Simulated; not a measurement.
The elements of this relaxed crystal are hidden behind letters.

```
lattice vectors (Å)
   6.1544   -2.0508    0.0000
   6.1544    2.0508    0.0000
  -1.3792    0.0000    5.0879
fractional positions
X 0.0000 0.0000 0.0000
X 0.2161 0.2161 0.3361
X 0.7839 0.7839 0.6639
Z 0.1715 0.1715 0.8119
Z 0.8285 0.8285 0.1881
Z 0.4275 0.4275 0.6870
Z 0.5725 0.5725 0.3130
```

Theory: DFT PBE, scalar-relativistic, plane waves, PAW. Settings of the last relaxation (7-atom cell): 420 eV, 10×10×8 k points, Gaussian smearing of 0.10 eV, no spin polarisation.

| Quantity | Value |
| --- | --- |
| Space group | C2/m (No. 12) |
| Conventional cell | a = 12.309 Å, b = 4.102 Å, c = 5.271 Å, β = 105.2° |
| Volume per atom | 18.35 Å³ |
| Density | 8.42 g/cm³ |
| Energy over the elements | −0.22 eV/atom |
| Gap on the 10×10×8 mesh of the 7-atom cell | 0 eV (a metal) |

Energies are uncorrected and count from the elements' standard states at the same level.

Question: X is a d-block element of period 4 and Z is a p-block element of period 5. Which elements are they?

Answer: X = Ni, Z = Sn, so the formula is Ni3Sn4. Density times volume gives a mean mass of 8.42 × 18.35/1.6605 = 93.0 u per atom, and this set has 93.0 u. Ni on a site of symmetry 2/m has 6 Sn at 2.56–2.64 Å and 2 Ni at 2.78 Å; Ni on a site of symmetry m is surrounded by 3 Ni at 2.67–2.78 Å and 7 Sn at 2.67–2.77 Å; Sn on its first site has 5 Ni at 2.56–2.70 Å; 1 more site not described. Other sets within the hints have nearly the same mass, so mass alone doesn't settle it; this one was computed.

Trial moments died out on the coarse mesh, so the last step has no spin; another magnetic start might hold. A later test with randomly moved atoms came back to the same energy, though modes that don't fit the test's cell weren't probed.

Wall-clock times with 7 atoms in the input, where recorded: PBE single point, 12 s; PBE cell relaxation, 3.7 min. They ran on 4 threads of Arm Neoverse V2. Launch command: `dft run input.yaml --threads 4 --pin off --max-ram 8192MiB --backend cpu --events-out ev --progress --plain --runs-dir out`. This isn't a like-for-like benchmark. The hosts were shared, and the program was a development build.
